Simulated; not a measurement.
**ZnF2 with Rb replacing Zn, one structure, two calculations**

Cell: a supercell of ZnF2 (rutile type, P4_2/mnm) built from a Materials Project structure (computed, not necessarily an observed phase), with the ions relaxed around the defect (PBE).

Space group Pmmm (No. 47); a = 6.6510, b = 6.6510, c = 9.3987 Å.

```
site  Wyckoff  site symmetry       x       y       z
  Rb       1b            mmm  0.5000  0.0000  0.0000
 Zn2       2s            mm2  0.5000  0.0000  0.3409
 Zn4       1e            mmm  0.0000  0.5000  0.0000
 Zn5       2r            mm2  0.0000  0.5000  0.3352
 Zn7       2q            mm2  0.0000  0.0000  0.8283
 Zn9       1c            mmm  0.0000  0.0000  0.5000
Zn10       2t            mm2  0.5000  0.5000  0.8291
Zn12       1h            mmm  0.5000  0.5000  0.5000
 F13       4w            .m.  0.7219  0.0000  0.7921
 F15       2j            2mm  0.6992  0.0000  0.5000
 F16       4x            .m.  0.1932  0.5000  0.8322
 F18       2l            2mm  0.2004  0.5000  0.5000
 F19       2o            m2m  0.5000  0.6647  0.0000
 F20       4v            m..  0.5000  0.6947  0.3355
 F22       2m            m2m  0.0000  0.1945  0.0000
 F23       4u            m..  0.0000  0.2053  0.3425
```

One atom of each set is listed.

First run. Level of theory: DFT, PBE, plane waves and PAW, scalar-relativistic, 420 eV cutoff, Γ-centred 3×3×2 k-points, Fermi–Dirac smearing 0.01 eV, cell charge -1.

```csv
site,V_zz (10²¹ V/m²),η
Rb,-13.26,0.64
Zn2,-2.55,0.77
Zn5,3.17,0.86
Zn7,-6.92,0.59
Zn9,0.47,0.04
Zn10,-4.35,0.09
F13,12.67,0.01
F15,-8.15,0.83
F16,-8.30,0.30
F18,-8.84,0.52
F19,10.39,0.24
F20,-8.78,0.27
F22,-8.15,0.40
F23,-9.03,0.76
```

Second run. The same atoms and settings, except that the functional is r2SCAN and the cutoff is 500 eV.

Problem. Given the first result, estimate the second.

Solution. 

```
site    V_zz     η  change of V_zz
  Rb  -13.69  0.68           -0.43
 Zn2   -2.56  0.78           -0.01
 Zn5    3.20  0.88           +0.03
 Zn7   -7.08  0.58           -0.16
 Zn9    0.51  0.09           +0.04
Zn10   -4.35  0.09            0.00
 F13   12.13  0.06           -0.54
 F15   -7.54  0.86           +0.61
 F16   -7.73  0.30           +0.57
 F18   -8.33  0.50           +0.51
 F19   10.32  0.37           -0.07
 F20   -8.22  0.25           +0.56
 F22   -7.56  0.38           +0.59
 F23   -8.55  0.75           +0.48
```

The largest change of V_zz is on F15, from -8.15 to -7.54. In per cent, |V_zz| changes by +3 on Rb, 0 to +2 on Zn, -8 to -1 on F (all sites that start above 0.5). The table leaves out 2 of the 16 sites, with |V_zz| up to 2.34; their tensors move by 0.02 at most along any direction. The statements above cover all sites.

The defect repeats with the cell of 36 atoms, so it feels its images: sites between two images don't show the values beside a lone defect, and zeros or small values of η there can come from the images' arrangement. F and Zn carry a gradient in the pure host already, so the values there aren't the defect's effect alone. The relaxation keeps the site symmetry mmm of the start, so the impurity can't leave its site; a start off the site could end lower. A uniform background compensates the cell's charge. Without spin–orbit coupling (the program notes it for Rb) the gradients can shift by some per cent, and by up to a factor of two, as the program warns.
For the first run: The cell keeps the host's lattice, where the PBE pressure is 14 GPa (in a charged cell this depends on the convention for the mean potential).
For the second run: With these PAW files V_zz is typically within 2 to 3 % of all-electron values, but misses above 10 % occur on Zn. The cell keeps the host's lattice, where the r2SCAN pressure is 8 GPa (in a charged cell this depends on the convention for the mean potential).

Timing: of two timed runs behind this (inputs of 36 atoms), the shorter needed 3.2 min of wall time and the longer 4.9 min, on one thread of Arm Neoverse V1. Launch command: `dft run input.yaml --threads 1 --pin off --max-ram 3072MiB --backend cpu --events-out ev --progress --plain --runs-dir out`. The machines were shared, so the times are rough. The program was a development build.
